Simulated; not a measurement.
# YCo3B2: frozen-core PAW against all-electron methods

```
Y Co B
1.0
     5.03300    0.00000    0.00000
    -2.51650    4.35871    0.00000
     0.00000    0.00000    3.03800
Y Co B
1 3 2
Direct
  0.00000 0.00000 0.00000
  0.50000 0.00000 0.50000
  0.50000 0.50000 0.50000
  0.00000 0.50000 0.50000
  0.33333 0.66667 0.00000
  0.66667 0.33333 0.00000
```

Atoms are numbered in the order listed.

The geometry is COD entry 1510629, unchecked; take it as a test cell.

Methods: DFT, PBE, PAW with the program's default frozen-core files, scalar-relativistic; DFT, PBE, all-electron PAW with datasets made for the crystal, scalar-relativistic; DFT, PBE, all-electron LAPW, scalar-relativistic.

For PAW: a Γ-centred 7×7×10 k mesh, Fermi–Dirac smearing of 0.05 eV, cutoff 420 eV, spin-polarised from start moments Co2 2, Co3 2, Co4 2 μB (the moments died away, and the run ended non-magnetic). The crystal-made all-electron datasets (AE datasets) take a cutoff of 320 eV at this cell. LAPW targets a basis error of 0.5 meV/atom. The runs share mesh, smearing and spin set-up. Plane-wave (PAW) pressures include the program's estimate of the Pulay term.

Stress and pressure are positive in compression.

Spin–orbit coupling is left out, which moves gradients at and beside heavy atoms by some per cent and at worst by a factor of two.

In a metal, gradients converge slowly with the k mesh: the values move by tens of per cent from one mesh to another, at times in sign, so only the comparison on one mesh counts.

Levels count from the Fermi level.

| quantity | PAW | AE datasets | LAPW |
| --- | --- | --- | --- |
| pressure (GPa) | -3.96 | -4.00 | -4.00 |
| stress xx (GPa) | -3.78 | -3.83 | -3.83 |
| stress zz (GPa) | -4.33 | -4.33 | -4.33 |
| highest filled level at L (eV) | -0.148 | -0.150 | -0.150 |
| lowest empty level at L (eV) | 0.080 | 0.077 | 0.077 |
| highest filled level at H (eV) | ? | -0.282 | -0.282 |
| lowest empty level at H (eV) | 0.198 | 0.195 | 0.195 |
| field gradient Vzz at Y1 (10²¹ V/m²) | ? | ? | – |
| field gradient Vzz at B5 (10²¹ V/m²) | -0.52 | -0.52 | – |

**Question.** Give the missing entry: row "field gradient Vzz at Y1 (10²¹ V/m²)", column "PAW".

**Answer.** 12.68.

**Question.** What belongs in the row "highest filled level at H (eV)", column "PAW"?

**Answer.** -0.289.

**Question.** Fill in "AE datasets" for the row "field gradient Vzz at Y1 (10²¹ V/m²)".

**Answer.** 12.54.

Timing: 3 timed runs behind this (inputs of 6 atoms) took 29 to 66 s of wall time each, on 2 threads (processor not recorded). The program was a development build.
